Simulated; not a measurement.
ZrS₂: an elastic constant from a strain scan

Theory: DFT PBEsol, scalar-relativistic, plane waves, PAW. Settings: plane waves to 420 eV, k-mesh 12×12×6 (Γ-centred), Gaussian smearing 0.05 eV. No spin polarisation. Energies are free energies at this smearing, counted from the undisturbed cell; pressure is positive in compression.

Reference structure (as given, not relaxed at this level; it stands at -0.4 GPa):

```
Zr S
1.0
     3.63000    0.00000    0.00000
    -1.81500    3.14367    0.00000
     0.00000    0.00000    5.85000
Zr S
1 2
Cartesian
  0.0000 0.0000 0.0000
  0.0000 2.0958 1.4578
  1.8150 1.0479 4.3922
```

The cell holds layers and no dispersion correction was added, so their binding is poorly described.

The cell is strained by ε times the Voigt pattern (0, 0, 0, 0, 0, 1) (xx, yy, zz, yz, xz, xy; engineering shear) with fractional coordinates fixed. The cell holds 3 atoms in V0 = 66.76 Å³. The stress column is τ = (1/V0) dE/dε, got from the stress tensor σ (compression positive) at each point as −det(1 + εP) σ : P(1 + εP)⁻¹, with P the pattern as a tensor.

```csv
ε,ΔE (meV/atom),τ (GPa)
-0.0350,5.261,-2.166
-0.0300,3.865,-1.856
-0.0250,2.684,-1.546
-0.0200,1.718,-1.237
-0.0150,0.966,-0.928
-0.0100,0.429,-0.618
-0.0050,0.107,-0.309
0.0000,0.000,0.000
0.0050,0.107,0.309
0.0100,0.429,0.618
0.0150,0.966,0.928
0.0200,1.718,1.237
0.0250,2.684,1.546
0.0300,3.865,1.856
0.0350,5.261,2.166
0.0400,?,?
```

Q: Which combination of elastic constants does this scan measure, and how large is it?

A: For small ε, τ = τ0 + Kε with K = pᵀCp, which for this pattern is C66 in the Cartesian frame shown. The parabola through τ at ε = -0.0050, 0 and 0.0050 has slope K = 62 GPa at zero. The energies per cell, E = NΔE, of the same two points give K = 2[E(ε₊)/ε₊ − E(ε₋)/ε₋]/[(ε₊ − ε₋)V0] = 62 GPa, in agreement. These are clamped-ion values.

Q: Predict the withheld row at ε = 0.0400 from the harmonic law, and compare.

A: ΔE = V0(τ0 ε + Kε²/2)/N = 6.870 meV/atom and τ = 2.47 GPa. The calculation gives 6.873 meV/atom and 2.48 GPa, a miss of 0.01 meV/atom at most, so the harmonic law still holds here.

Forces appear on the atoms along this scan, and letting them relax would lower the energy and soften the response.

Cost: 9 of the runs behind this (PBEsol single point; inputs of 3 atoms) took 15 to 26 s of wall time each (median 20 s), on one thread of Arm Neoverse V2 or Intel Xeon at 2.5 GHz (Skylake/Cascade Lake). Launch command: `dft run input.yaml --threads 1 --pin off --max-ram 2560MiB --backend cpu --events-out ev --progress --plain --runs-dir out`. The hosts were shared, and the program was a development build.
